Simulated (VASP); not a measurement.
# HgSe (F-43m) in VASP: further runs, part 3 of 3

VASP 6.6.1. Earlier steps stand in the parts before.

## Step 12: Equation of state, PBE, 26.38 Å³/atom (volume scaled by 0.94)

INCAR reads:

```
ALGO = Normal
EDIFF = 1E-7
ENCUT = 520
GGA = PE
ISIF = 2
ISMEAR = -1
LASPH = T
LCHARG = F
LREAL = F
LWAVE = F
NBANDS = 16
NELM = 100
PREC = Accurate
SIGMA = 0.05
```

KPOINTS reads:

```
k-points
0
Gamma
  8 8 8
```

POSCAR reads:

```
HgSe
1.0
    0.0000000000      2.9769621844      2.9769621844
    2.9769621844      0.0000000000      2.9769621844
    2.9769621844      2.9769621844      0.0000000000
Hg Se
1 1
Direct
    0.0000000000      0.0000000000      0.0000000000
    0.7500000000      0.7500000000      0.7500000000
```

Potentials or basis: VASP PAW PBE potentials, release 64 (Hg, Se).

Run with:

```bash
> cat potpaw_PBE.64/Hg/POTCAR potpaw_PBE.64/Se/POTCAR > POTCAR
> mpirun -np 1 vasp_std > vasp.out
```

Run time: 20 s. Hardware: 1 thread of Intel Xeon Platinum 8488C (Sapphire Rapids), shared host; peak memory 0.18 GiB.

The run converged. Its results:

```yaml
Free_energy: -3.8552 eV
Pressure: 9.8 GPa
Band_gap_on_the_k_mesh: none (metal or under the smearing width)
```

## Step 13: Equation of state, PBE, 26.94 Å³/atom (volume scaled by 0.96)

Changes to INCAR since step 12:

```diff
@@ -11,3 +11,3 @@
 NBANDS = 16
-NELM = 100
+NELM = 60
 PREC = Accurate
```

KPOINTS is that of step 12.

POSCAR reads:

```
HgSe
1.0
    0.0000000000      2.9979273976      2.9979273976
    2.9979273976      0.0000000000      2.9979273976
    2.9979273976      2.9979273976      0.0000000000
Hg Se
1 1
Direct
    0.0000000000      0.0000000000      0.0000000000
    0.7500000000      0.7500000000      0.7500000000
```

Run with:

```bash
> cat potpaw_PBE.64/Hg/POTCAR potpaw_PBE.64/Se/POTCAR > POTCAR
> mpirun -np 1 vasp_std > vasp.out
```

Run time: 20 s. Hardware: 1 thread of Intel Xeon Platinum 8488C (Sapphire Rapids), shared host; peak memory 0.18 GiB.

The run converged. Its results:

```yaml
Free_energy: -3.9177 eV
Pressure: 8.0 GPa
Band_gap_on_the_k_mesh: none (metal or under the smearing width)
```

## Step 14: Equation of state, PBE, 27.51 Å³/atom (volume scaled by 0.98)

INCAR reads:

```
SYSTEM = HgSe
ALGO = Normal
EDIFF = 1E-7
ENCUT = 520
GGA = PE
ISIF = 2
ISMEAR = -1
LASPH = .True.
LCHARG = .False.
LREAL = .False.
LWAVE = .False.
NBANDS = 16
NELM = 60
PREC = Accurate
SIGMA = 0.05
```

KPOINTS reads:

```
k-points
0
Gamma
  8 8 8
  0 0 0
```

POSCAR reads:

```
HgSe
1.0
    0.0000000000      3.0186034123      3.0186034123
    3.0186034123      0.0000000000      3.0186034123
    3.0186034123      3.0186034123      0.0000000000
Hg Se
1 1
Direct
    0.0000000000      0.0000000000      0.0000000000
    0.7500000000      0.7500000000      0.7500000000
```

Run with:

```bash
> cat potpaw_PBE.64/Hg/POTCAR potpaw_PBE.64/Se/POTCAR > POTCAR
> mpirun -np 1 vasp_std > vasp.out
```

Run time: 20 s. Hardware: 1 thread of Intel Xeon Platinum 8488C (Sapphire Rapids), shared host; peak memory 0.18 GiB.

Results (log left out):

```
Free energy            : -3.9685 eV
Pressure               : 6.4 GPa
Band gap on the k mesh : none (metal or under the smearing width)
```

## Step 15: Equation of state, PBE, 28.63 Å³/atom (volume scaled by 1.02)

INCAR reads:

```
  PREC = Accurate
  ENCUT = 520
  EDIFF = 1E-7
  ISMEAR = -1
  SIGMA = 0.05
  LREAL = False
  LASPH = True
  NELM = 60
  ALGO = Normal
  ISIF = 2
  LWAVE = False
  LCHARG = False
  GGA = PE
  NBANDS = 16
```

KPOINTS reads:

```
regular mesh
0
Gamma
  8 8 8
```

POSCAR reads:

```
HgSe
1.0
    0.0000000000      3.0591264144      3.0591264144
    3.0591264144      0.0000000000      3.0591264144
    3.0591264144      3.0591264144      0.0000000000
Hg Se
1 1
Direct
    0.0000000000      0.0000000000      0.0000000000
    0.7500000000      0.7500000000      0.7500000000
```

Potentials or basis: VASP PAW PBE potentials, release 64 (Hg, Se).

Run with:

```bash
> cat potpaw_PBE.64/Hg/POTCAR potpaw_PBE.64/Se/POTCAR > POTCAR
> mpirun -np 1 vasp_std > vasp.out
```

Run time: 20 s. Hardware: 1 thread of Intel Xeon Platinum 8488C (Sapphire Rapids), shared host; peak memory 0.18 GiB.

Results (log left out):

| Item | Value |
| --- | --- |
| Free energy | -4.0399 eV |
| Pressure | 3.8 GPa |
| Band gap on the k mesh | none (metal or under the smearing width) |

## Step 16: Equation of state, PBE, 29.19 Å³/atom (volume scaled by 1.04)

INCAR reads:

```
SYSTEM = HgSe
PREC = Accurate
ENCUT = 520
EDIFF = 1E-7
ISMEAR = -1
SIGMA = 0.05
LREAL = .FALSE.
LASPH = .TRUE.
NELM = 60
ALGO = Normal
ISIF = 2
LWAVE = .FALSE.
LCHARG = .FALSE.
GGA = PE
NBANDS = 16
```

KPOINTS reads:

```
regular mesh
0
G
  8 8 8
  0 0 0
```

POSCAR reads:

```
HgSe
1.0
    0.0000000000      3.0789914282      3.0789914282
    3.0789914282      0.0000000000      3.0789914282
    3.0789914282      3.0789914282      0.0000000000
Hg Se
1 1
Direct
    0.0000000000      0.0000000000      0.0000000000
    0.7500000000      0.7500000000      0.7500000000
```

Run with:

```bash
> cat potpaw_PBE.64/Hg/POTCAR potpaw_PBE.64/Se/POTCAR > POTCAR
> mpirun -np 1 vasp_std > vasp.out
```

Run time: 18 s. Hardware: 1 thread of Intel Xeon Platinum 8488C (Sapphire Rapids), shared host; peak memory 0.18 GiB.

It converged, with:

* Free energy: -4.0625 eV
* Pressure: 2.6 GPa
* Band gap on the k mesh: none (metal or under the smearing width)

## Step 17: Equation of state, PBE, 29.75 Å³/atom (volume scaled by 1.06)

INCAR reads:

```
ALGO = Normal ; EDIFF = 1E-7
ENCUT = 520 ; GGA = PE
ISIF = 2 ; ISMEAR = -1
LASPH = True ; LCHARG = False
LREAL = False ; LWAVE = False
NBANDS = 16 ; NELM = 100
PREC = Accurate ; SIGMA = 0.05
```

KPOINTS reads:

```
k-points
0
Gamma
  8 8 8
```

POSCAR reads:

```
HgSe
1.0
    0.0000000000      3.0986033673      3.0986033673
    3.0986033673      0.0000000000      3.0986033673
    3.0986033673      3.0986033673      0.0000000000
Hg Se
1 1
Direct
    0.0000000000      0.0000000000      0.0000000000
    0.7500000000      0.7500000000      0.7500000000
```

Run with:

```bash
> cat potpaw_PBE.64/Hg/POTCAR potpaw_PBE.64/Se/POTCAR > POTCAR
> mpirun -np 1 vasp_std > vasp.out
```

Run time: 28 s. Hardware: 1 thread of Intel Xeon Platinum 8488C (Sapphire Rapids), shared host; peak memory 0.21 GiB.

Results (log left out):

```yaml
Free_energy: -4.0776 eV
Pressure: 1.6 GPa
Band_gap_on_the_k_mesh: none (metal or under the smearing width)
```

## Step 18: Equation of state, PBE

Potentials or basis: VASP PAW PBE potentials, release 64 (Hg, Se).

No new run: the results of the series are fitted here.

Results:

```
Equilibrium volume : 30.83 Å³/atom (rough: see the caveat)
Bulk modulus       : 43 GPa (rough)
```

Energy against volume, from the lowest point:
| volume (Å³/atom) | energy (meV/atom) |
| --- | --- |
| 26.383 | 111.24 |
| 26.944 | 79.99 |
| 27.505 | 54.58 |
| 28.067 | 34.39 |
| 28.628 | 18.89 |
| 29.189 | 7.57 |
| 29.751 | 0.00 |

Caveat: the minimum lies near or beyond the end of the volumes run.

## Step 19: Overview

| task | level | cell | ladder | gap on the mesh (eV) | pressure (GPa) |
| --- | --- | --- | --- | --- | --- |
| single point | PBEsol | as given | free | none | 1.8 |
| equation of state | PBEsol | as given | free | - | - |
| single point | PBE | as given | - | none | 5.0 |
| single point | PBE | atoms moved at random, drawn with an rms of 0.05 Å | - | none | 5.0 |
| equation of state | PBE | as given | - | - | - |

Alike in all rows: potentials or basis VASP PAW PBE potentials, release 64 (Hg, Se); no spin polarisation; k mesh 8 × 8 × 8; cutoff (eV) 520; smearing fermi-dirac 0.05 eV.

Caveats: the PAW data sets were made with another functional, which shifts forces and pressure a little (some runs); the minimum lies near or beyond the end of the volumes run (some runs).

Total energies depend on the potentials used, so only differences within one code and one set of settings carry meaning.

## Step 20: How close it comes

Step 9. Measured bulk modulus of HgSe: 51.6 GPa (quoted in “The pseudo-binary mercury chalcogenide alloy HgSe0.7S0.3 at high pressure: a mechanism of the zinc blende/cinnabar reconstructive phase transition”, 2002, arxiv:cond-mat/0209548). This calculation gives 51 GPa (-0.2 %). The fit is for a static lattice scaled at fixed shape and fixed fractional positions.
